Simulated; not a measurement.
ZrS: do energies and stresses tell the same story?

The calculation used DFT PBE, scalar-relativistic, plane waves, PAW.

Settings: cutoff 420 eV, Γ-centred mesh 14×14×14 on the computed 2-atom cell, Gaussian smearing of 0.10 eV; no spin polarisation.

Relaxed cell: Fm-3m, a = 5.229 Å, b = 5.229 Å, c = 5.229 Å, α = 90.00°, β = 90.00°, γ = 90.00°, 2 atoms in the primitive cell. Whether it is the stable form of this composition wasn't checked.

Energies at zero smearing and pressures from the stress tensor, at volumes with shape and atoms relaxed:
| V (Å³/atom) | E − E(first) (meV/atom) | P (GPa) |
| --- | --- | --- |
| 15.723 | 0.00 | 22.66 |
| 16.259 | -63.45 | 15.52 |
| 16.795 | -104.88 | 9.47 |
| 17.331 | -127.65 | 4.33 |
| 17.867 | -134.59 | -0.02 |
| 18.403 | -128.10 | -3.71 |
| 18.939 | -110.23 | -6.84 |
| 19.653 | -71.67 | -10.28 |

Question: Check P = −dE/dV between neighbouring volumes, and get the bulk modulus from the pressures alone.

Answer: With 1 eV/Å³ = 160.2 GPa:
```csv
middle V (Å³/atom),−ΔE/ΔV (GPa),mean P (GPa)
15.991,18.965,19.088
16.527,12.386,12.491
17.063,6.806,6.899
17.599,2.074,2.155
18.135,-1.939,-1.868
18.671,-5.343,-5.279
19.296,-8.644,-8.560
```

The two differ by 0.12 GPa at most. The mean of two end pressures misses the average over a step by about ΔV² P″/12, up to 0.10 GPa here; with that taken off 0.03 GPa remains. The stress is the derivative of the free energy, not of the energy at zero smearing, and with free energies 0.00 GPa remains. Around V = 17.867 Å³/atom, the two neighbours give B = −V ΔP/ΔV = 17.867 × 8.05 / 1.072 = 134.1 GPa, against B0 = 133.5 GPa from the Birch–Murnaghan fit of the energies.

The stress tensor and the energy curve describe the same equation of state, and the two bulk moduli agree closely. The mean pressure lies above the energy slope in every interval, as expected for a convex P(V) curve, where a chord runs above the arc. That convexity reflects stiffening under compression: short-range repulsion between overlapping Zr and S shells rises faster than the ionic and Zr 4d–S 3p covalent attraction.

The small remainder that disappears with free energies is an electronic entropy term that changes with volume. This suggests partly occupied states near the Fermi level, as expected for formally divalent Zr with two d electrons left over after bonding, whose bands broaden as the lattice shrinks. The closure also suggests that Pulay stress from the finite plane-wave basis is negligible here. Agreement between a function and its own derivative can't, however, reveal errors common to both, so it says nothing about how well the functional reproduces the measured volume or stiffness.

Wall-clock times with 2 atoms in the input, where recorded: PBE single point (8 runs), 2.4 to 19 s each; PBE cell relaxation, 16 s. They ran on one thread of AMD EPYC 7B13 (Zen 3) or Arm Neoverse V1. Launch command: `dft run input.yaml --threads 1 --pin off --max-ram 2560MiB --backend cpu --events-out ev --progress --plain --runs-dir out`. This isn't a like-for-like benchmark. The hosts were shared with other jobs. The program was a development build.
